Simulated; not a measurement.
# Ti2Ag (I4/mmm): notebook

One crystal, Ti2Ag, is run at these levels: r2SCAN, PBEsol; tasks: single point, equation of state, band structure.

All numbers are computed with an electronic-structure code; they aren't measurements. Logs are shortened: lines on timing, memory, paths and dates and some standing lists are left out, and cuts for length are marked.

## 1. Starting point

It takes space group I4/mmm (No. 139, tetragonal). The conventional cell has a = 2.945 Å, b = 2.945 Å, c = 11.824 Å, α = 90.00°, β = 90.00°, γ = 90.00°. Ag (site symmetry 4/mmm) is surrounded by 8 Ti at 2.91 Å and 4 Ag at 2.95 Å. Ti (site symmetry 4mm) is surrounded by 8 Ti at 2.79 to 2.95 Å and 4 Ag at 2.91 Å.

The cell comes from a database or a generator and needn't be the stable form of this composition.

## 2. Single point, r2SCAN, 16.07 Å³/atom (volume scaled by 0.94)

Contents of input.yaml:

```yaml
crystal:
  lattice:
    - [-1.4426013148, 1.4426013148, 5.7912718048]
    - [1.4426013148, -1.4426013148, 5.7912718048]
    - [1.4426013148, 1.4426013148, -5.7912718048]
  atoms:
    - { symbol: Ag, position: [0.0, 0.0, 0.0] }
    - { symbol: Ti, position: [0.67151062, 0.67151062, 0.0] }
    - { symbol: Ti, position: [0.32848938, 0.32848938, 0.0] }
hamiltonian:
  xc: r2scan
  pseudopotentials: { kind: paw }
kpoints:
  mp_grid: { grid: [13, 13, 13] }
scf:
  occupations: { method: fermi_dirac, width: 0.05 }
output:
  forces: true
  stress: true
  eigenvalues: true
  write_density: true
  write_potential: true
  elf: true
  volumetric_format: npy
```

Potentials or basis: built-in PAW.

On the command line:

```bash
dft run input.yaml --threads 2 --pin off --max-ram 5632MiB --backend cpu --events-out ev --progress --plain --runs-dir out
```

Output:

```text
Warning: RAYON_NUM_THREADS=2 ignored (pool sized by the plan → 2); use --threads N
basis.fft_grid_basis auto: the FFT boxes are laid along the combinations [[1, -1, 0], [0, 1, 0], [1, 0, 1]] of the cell's own vectors, 4.080, 6.140 and 2.885 Å long. The dense box has 30×45×24 points. Along the cell's own vectors, as sized, it would have 45×45×45, 2.81 times as many. Of the 16 symmetry operations that the crystal satisfies within crystal.symmetry.tolerance (time reversal apart; of a slab, those that keep its plane) the dense box along the cell's own vectors carries 16, and the one as laid loses 14 of those. basis.fft_grid_basis: typed keeps the cell's own vectors: state it where this run's energies or levels are differenced outside the engine with another run's, or held beside a run that keeps those vectors. Those combinations have planes normal to reciprocal vector 3, as the cell's own vectors have. Each planar average written beside output.write_density, output.write_potential has a row for each plane of the box: 24. The volumetric files lie along those combinations, not along the cell's own vectors: a cube or XSF file states them, and fields.json those of NumPy files.
Engine: dft, aarch64-unknown-linux-gnu
Pseudopotentials: kind: paw
Pseudopotential: Ag, paw, valence charge 19, recommended cutoff 500 eV (meta_gga), Ag.paw
Pseudopotential: Ti, paw, valence charge 12, recommended cutoff 500 eV (meta_gga), Ti.paw
Functional definition: r2SCAN
  parameter k0 = 0.174
  parameter k1 = 0.065
  parameter a1 = 4.9479
  exchange = r2scan_x(k0 = k0, k1 = k1, a1 = a1)
  correlation = r2scan_c
Crystal: 3 atoms, lattice volume = 48.209 Å³
Basis set: ecut = 500 eV, 1241 PW (Γ), FFT grids on a1−a2, a2, a1+a3, exchange–correlation on 120×180×96 points (64 copies of the dense FFT grid, shifted against one another)
Bands: 26, of which v1, the nominal top of the filled ones, is band 22 counted from 1 (21 counted from 0)
Symmetry: 16 space group operations
Space group: I4/mmm (ITA 139), of the structure as read, at distance tolerance 3.6e-5 Å
k-points: 196 of 2197
Non-local potential: Ag, projectors of the file, l = 0: 3, l = 1: 2, l = 2: 2, l = 3: 1
Non-local potential: Ti, projectors of the file, l = 0: 3, l = 1: 2, l = 2: 3, l = 3: 1
PAW form: soft (Blöchl's): semilocal exchange-correlation on the pseudo side does not see the compensation charge
PAW frozen core: Ag, regenerated for the run's functional (the file was generated under x = pbe(κ = 0.804, μ = 0.2195149727645171), c = pbe(β = 0.06672455060314922))
PAW frozen core: Ti, regenerated for the run's functional (the file was generated under x = pbe(κ = 0.804, μ = 0.2195149727645171), c = pbe(β = 0.06672455060314922))
PAW one-centre angular grid: Ag, 590 points (default); XC on 160 Gauss nodes
PAW one-centre angular grid: Ti, 590 points (default); XC on 160 Gauss nodes
Initial density: superposition of atomic densities (neutral atoms: chi_scale 0, normalization atom), corrected by the library's trained network
Initial wavefunctions: pseudopotential atomic-orbital guess
Functional: x = r2scan, c = r2scan; τ floored in thin density (d = 2e-4 eV/Å³)
SCF iter   1: F=—  HF=-12612.730519 eV  |F-HF|=—  |Δ(HF+E_count)|=         —  Δρ=1.72e-2  dr2=2.15e-1  dr2_τ=2.25e-2  ethr=1.77e-3  ⟨swp⟩=3.1  Hψ=16683  notcnv=0
preconditioner: auto → Kerker (q_TF=auto, 2.677 Å⁻¹)  [metal: Δε(μ)=0.004 eV  Ē_g=5.465 eV  σ=0.050 eV  W_gap=0.02  n_scr=12 (ndim 8)  ℏωp=23.3 eV  f_vac=0.000  D(μ)=1.11/eV (n_scr^D=2)]
SCF iter   2: F=—  HF=-12612.774229 eV  |F-HF|=—  |Δ(HF+E_count)|=   4.37e-2  Δρ=6.08e-3  dr2=1.95e-2  dr2_τ=1.99e-3  ethr=4.99e-4  ⟨swp⟩=2.9  Hψ=10175  notcnv=0
SCF iter   3: F=—  HF=-12612.775352 eV  |F-HF|=—  |Δ(HF+E_count)|=   1.12e-3  Δρ=3.06e-3  dr2=3.70e-3  dr2_τ=2.46e-4  ethr=4.54e-5  ⟨swp⟩=2.0  Hψ=6648  notcnv=0
SCF iter   4: F=—  HF=-12612.776667 eV  |F-HF|=—  |Δ(HF+E_count)|=   1.32e-3  Δρ=7.14e-4  dr2=2.26e-4  dr2_τ=1.01e-5  ethr=8.60e-6  ⟨swp⟩=2.7  Hψ=8574  notcnv=0
SCF iter   5: F=—  HF=-12612.776732 eV  |F-HF|=—  |Δ(HF+E_count)|=   6.52e-5  Δρ=2.39e-4  dr2=3.00e-5  dr2_τ=1.92e-6  ethr=5.26e-7  ⟨swp⟩=2.2  Hψ=7453  notcnv=0
SCF iter   6: F=—  HF=-12612.776736 eV  |F-HF|=—  |Δ(HF+E_count)|=   4.30e-6  Δρ=6.74e-5  dr2=2.59e-6  dr2_τ=1.40e-7  ethr=6.97e-8  ⟨swp⟩=2.1  Hψ=7434  notcnv=0
SCF iter   7: F=—  HF=-12612.776737 eV  |F-HF|=—  |Δ(HF+E_count)|=   1.19e-6  Δρ=2.54e-5  dr2=7.62e-7  dr2_τ=1.34e-8  ethr=6.02e-9  ⟨swp⟩=2.3  Hψ=8105  notcnv=0
SCF iter   8: F=-12612.776737 eV  HF=-12612.776737 eV  |F-HF|=4.78e-10  |Δ(HF+E_count)|=   4.34e-8  Δρ=6.58e-6  dr2=2.59e-8  dr2_τ=1.00e-9  ethr=2.33e-10  ⟨swp⟩=6.0  Hψ=30717  notcnv=0
SCF 1 converged in 8 iterations: F = -12612.776737 eV  dr2 = 2.59e-8
SCF converged after 8 iterations
Free energy (F): -12612.776737 eV
Harris-Foulkes:  -12612.776737 eV  (|F-HF|=4.78e-10)
Internal energy: -12612.763503 eV  (E = F + TS)
E sigma→0 (E₀):  -12612.770120 eV
Entropy (-TS):   -0.013234 eV (-4.411 meV/atom)
Fermi energy:    16.207045 eV
--- Per-component energies (eV) ---
  E_band       = -568.436221
  E_kinetic    = 1076.185446
  E_local      = -3925.072573  (includes V_loc(G=0)·N_el)
  E_nonlocal   = 92.956438
  E_hartree    = 1733.246456
  E_xc         = -366.829250
  E_vxc        = -533.060670  (∫ρ·V_xc dr)
  E_paw        = -6033.475080  (= ΣΔE_a)
  E_vpaw       = -783.832933  (= ΣTr[D̂ρ^β])
  E_aug_tail   = 0.000243  (compensation charges beyond the density's cutoff)
  E_vtau       = 37.896297  (kinetic-family band-sum trace: ∫τ·v_τ [+ j·A + Jᵃ·Aᵃ] dr)
  E_ewald      = -5188.758957
  E_core_change = -1.016225  (= ΣΔE_core)
  E_smearing   = -0.013234  (= −TS)
  E_closure    = -0.000000  (closes the sum)
  Σ components = -12612.776737   (vs F -12612.776737, Δ=0.00e0)
--- Forces (eV/Å), atoms counted from 1 ---
  atom   1  Ag     0.00000000    -0.00000000     0.00000000
  atom   2  Ti     0.00000000     0.00000000    -0.15924954
  atom   3  Ti     0.00000000    -0.00000000     0.15924954
  max |Σ_I F_I| component: 1.04e-17 eV/Å
--- Stress (GPa, compression-positive) ---
        8.346760       0.000000       0.000000
        0.000000       8.346760      -0.000000
        0.000000       0.000000       9.036029
  P = ⅓ Tr σ = 8.5765 GPa (85.765 kbar)
--- Band table (eV; the first three rows and the last of 196) ---
  k-point 0: bands = ["-79.2918", "-43.1289", "-42.9643", "-41.8591", "-41.8283", "-41.8283", "-18.5067", "-18.1609", "-18.1609", "-18.0239", "-17.9202", "-17.9202", "8.3828", "9.4237", "9.6784", "11.1491", "11.1491", "11.7374", "12.6708", "14.3611", "14.5910", "16.5934", "17.1201", "17.5493", "17.5493", "18.7764"]
  k-point 1: bands = ["-79.2911", "-43.1190", "-42.9632", "-41.8587", "-41.8331", "-41.8331", "-18.5001", "-18.2026", "-18.1857", "-17.9944", "-17.9493", "-17.9361", "8.6525", "9.5327", "9.7966", "11.0175", "11.0653", "11.6328", "12.9493", "14.4931", "14.5759", "16.6536", "16.7669", "17.4723", "18.1112", "18.2138"]
  k-point 2: bands = ["-79.2891", "-43.0914", "-42.9603", "-41.8574", "-41.8465", "-41.8464", "-18.4860", "-18.2689", "-18.2542", "-18.0232", "-17.9800", "-17.9609", "9.4027", "9.8560", "10.0919", "10.7335", "10.8484", "11.3649", "13.6351", "14.5589", "14.8214", "16.5975", "16.8090", "17.3327", "17.7332", "18.2543"]
  k-point 195: bands = ["-79.2914", "-43.1275", "-42.9598", "-41.8594", "-41.8335", "-41.8279", "-18.4927", "-18.2025", "-18.1550", "-18.0185", "-17.9410", "-17.9220", "9.0424", "9.4701", "10.1485", "10.5400", "11.1558", "11.2680", "11.6846", "14.5740", "14.9398", "16.4573", "17.2478", "17.3004", "18.1936", "18.6248"]
```

It took 19 s on 2 threads of Arm Neoverse V2, shared host; peak memory 0.66 GiB.

What came out:

```yaml
Free_energy: -12612.7767 eV
Pressure: 8.6 GPa
Largest_force: 0.159 eV/Å
Band_gap_on_the_k_mesh: none (metal or under the smearing width)
```

Caveat: the PAW data sets come from PBE, with cores solved anew for the run's functional, which leaves a small shift of forces and pressure.

## 3. Single point, r2SCAN, 16.41 Å³/atom (volume scaled by 0.96)

Contents of input.yaml:

```yaml
crystal:
  lattice:
    - [-1.4527608137, 1.4527608137, 5.8320567528]
    - [1.4527608137, -1.4527608137, 5.8320567528]
    - [1.4527608137, 1.4527608137, -5.8320567528]
  atoms:
    - { symbol: Ag, position: [0.0, 0.0, 0.0] }
    - { symbol: Ti, position: [0.67151062, 0.67151062, 0.0] }
    - { symbol: Ti, position: [0.32848938, 0.32848938, 0.0] }
hamiltonian:
  xc: r2scan
  pseudopotentials: { kind: paw }
kpoints:
  mp_grid: { grid: [13, 13, 13] }
scf:
  occupations: { method: fermi_dirac, width: 0.05 }
output:
  forces: true
  stress: true
  eigenvalues: true
```

Potentials or basis: built-in PAW.

On the command line:

```bash
dft run input.yaml --threads 2 --pin off --max-ram 5632MiB --backend cpu --events-out ev --progress --plain --runs-dir out
```

Wall time 16 s (2 threads of Arm Neoverse V2, shared host); peak memory 0.63 GiB.

Results (log left out):

```yaml
Free_energy: -12612.8213 eV
Pressure: 5.4 GPa
Largest_force: 0.114 eV/Å
Band_gap_on_the_k_mesh: none (metal or under the smearing width)
```

Caveat: the PAW data sets come from PBE, with cores solved anew for the run's functional, which leaves a small shift of forces and pressure.

## 4. Single point, r2SCAN, 16.75 Å³/atom (volume scaled by 0.98)

input.yaml: that of step 3 with these lines changed.

```diff
@@ -2,5 +2,5 @@
   lattice:
-    - [-1.4527608137, 1.4527608137, 5.8320567528]
-    - [1.4527608137, -1.4527608137, 5.8320567528]
-    - [1.4527608137, 1.4527608137, -5.8320567528]
+    - [-1.4627801704, 1.4627801704, 5.8722791049]
+    - [1.4627801704, -1.4627801704, 5.8722791049]
+    - [1.4627801704, 1.4627801704, -5.8722791049]
   atoms:
```

On the command line:

```bash
dft run input.yaml --threads 2 --pin off --max-ram 5632MiB --backend cpu --events-out ev --progress --plain --runs-dir out
```

It took 14 s on 2 threads of Arm Neoverse V2, shared host; peak memory 0.63 GiB.

The run converged. Its results:

* Free energy: -12612.8464 eV
* Pressure: 2.5 GPa
* Largest force: 0.068 eV/Å
* Band gap on the k mesh: none (metal or under the smearing width)

Caveat: the PAW data sets come from PBE, with cores solved anew for the run's functional, which leaves a small shift of forces and pressure.

## 5. Single point, r2SCAN, 17.10 Å³/atom

input.yaml: that of step 4 with these lines changed.

```diff
@@ -2,5 +2,5 @@
   lattice:
-    - [-1.4627801704, 1.4627801704, 5.8722791049]
-    - [1.4627801704, -1.4627801704, 5.8722791049]
-    - [1.4627801704, 1.4627801704, -5.8722791049]
+    - [-1.47266412, 1.47266412, 5.91195787]
+    - [1.47266412, -1.47266412, 5.91195787]
+    - [1.47266412, 1.47266412, -5.91195787]
   atoms:
@@ -20 +20,5 @@
   eigenvalues: true
+  write_density: true
+  write_potential: true
+  elf: true
+  volumetric_format: npy
```

On the command line:

```bash
dft run input.yaml --threads 2 --pin off --max-ram 5632MiB --backend cpu --events-out ev --progress --plain --runs-dir out
```

Wall time 23 s (2 threads of Arm Neoverse V2, shared host); peak memory 0.68 GiB.

It converged, with:

* Free energy: -12612.8540 eV
* Pressure: -0.1 GPa
* Largest force: 0.022 eV/Å
* Band gap on the k mesh: none (metal or under the smearing width)

Caveat: the PAW data sets come from PBE, with cores solved anew for the run's functional, which leaves a small shift of forces and pressure.

## 6. Single point, r2SCAN, 17.44 Å³/atom (volume scaled by 1.02)

input.yaml: that of step 5 with these lines changed.

```diff
@@ -2,5 +2,5 @@
   lattice:
-    - [-1.47266412, 1.47266412, 5.91195787]
-    - [1.47266412, -1.47266412, 5.91195787]
-    - [1.47266412, 1.47266412, -5.91195787]
+    - [-1.4824171467, 1.4824171467, 5.9511110499]
+    - [1.4824171467, -1.4824171467, 5.9511110499]
+    - [1.4824171467, 1.4824171467, -5.9511110499]
   atoms:
@@ -20,5 +20 @@
   eigenvalues: true
-  write_density: true
-  write_potential: true
-  elf: true
-  volumetric_format: npy
```

Potentials or basis: built-in PAW.

On the command line:

```bash
dft run input.yaml --threads 2 --pin off --max-ram 5632MiB --backend cpu --events-out ev --progress --plain --runs-dir out
```

It took 16 s on 2 threads of Arm Neoverse V2, shared host; peak memory 0.63 GiB.

It converged, with:

| Item | Value |
| --- | --- |
| Free energy | -12612.8459 eV |
| Pressure | -2.4 GPa |
| Largest force | 0.024 eV/Å |
| Band gap on the k mesh | none (metal or under the smearing width) |

Caveat: the PAW data sets come from PBE, with cores solved anew for the run's functional, which leaves a small shift of forces and pressure.

## 7. Single point, r2SCAN, 17.78 Å³/atom (volume scaled by 1.04)

input.yaml: that of step 6 with these lines changed.

```diff
@@ -2,5 +2,5 @@
   lattice:
-    - [-1.4824171467, 1.4824171467, 5.9511110499]
-    - [1.4824171467, -1.4824171467, 5.9511110499]
-    - [1.4824171467, 1.4824171467, -5.9511110499]
+    - [-1.4920435018, 1.4920435018, 5.989755711]
+    - [1.4920435018, -1.4920435018, 5.989755711]
+    - [1.4920435018, 1.4920435018, -5.989755711]
   atoms:
```

On the command line:

```bash
dft run input.yaml --threads 2 --pin off --max-ram 5632MiB --backend cpu --events-out ev --progress --plain --runs-dir out
```

Run time: 16 s. Hardware: 2 threads of Arm Neoverse V2, shared host; peak memory 0.64 GiB.

It converged, with:

```yaml
Free_energy: -12612.8237 eV
Pressure: -4.5 GPa
Largest_force: 0.070 eV/Å
Band_gap_on_the_k_mesh: none (metal or under the smearing width)
```

Caveat: the PAW data sets come from PBE, with cores solved anew for the run's functional, which leaves a small shift of forces and pressure.

## 8. Single point, r2SCAN, 18.12 Å³/atom (volume scaled by 1.06)

input.yaml: that of step 7 with these lines changed.

```diff
@@ -2,5 +2,5 @@
   lattice:
-    - [-1.4920435018, 1.4920435018, 5.989755711]
-    - [1.4920435018, -1.4920435018, 5.989755711]
-    - [1.4920435018, 1.4920435018, -5.989755711]
+    - [-1.5015472199, 1.5015472199, 6.0279080499]
+    - [1.5015472199, -1.5015472199, 6.0279080499]
+    - [1.5015472199, 1.5015472199, -6.0279080499]
   atoms:
```

On the command line:

```bash
dft run input.yaml --threads 2 --pin off --max-ram 5632MiB --backend cpu --events-out ev --progress --plain --runs-dir out
```

Run time: 16 s. Hardware: 2 threads of Arm Neoverse V2, shared host; peak memory 0.64 GiB.

Results (log left out):

```yaml
Free_energy: -12612.7887 eV
Pressure: -6.4 GPa
Largest_force: 0.116 eV/Å
Band_gap_on_the_k_mesh: none (metal or under the smearing width)
```

Caveat: the PAW data sets come from PBE, with cores solved anew for the run's functional, which leaves a small shift of forces and pressure.

## 9. Equation of state, r2SCAN

Potentials or basis: built-in PAW.

No new run: the results of the series are fitted here.

Results:

| Quantity | Value |
| --- | --- |
| Equilibrium volume | 17.08 Å³/atom |
| Bulk modulus at fixed shape and positions | 123 GPa |
| Pressure derivative of the bulk modulus | 4.2 |

Energy against volume, from the lowest point:
```csv
volume (Å³/atom),energy (meV/atom)
16.070,25.76
16.412,10.93
16.753,2.55
17.095,0.00
17.437,2.69
17.779,10.11
18.121,21.78
```

Caveat: the cell was scaled at fixed shape and fractional positions, which overstates the stiffness of a crystal with free parameters, most of all of layers and chains; the PAW data sets were made with another functional, which shifts forces and pressure a little.

[end of part 1 of 2]
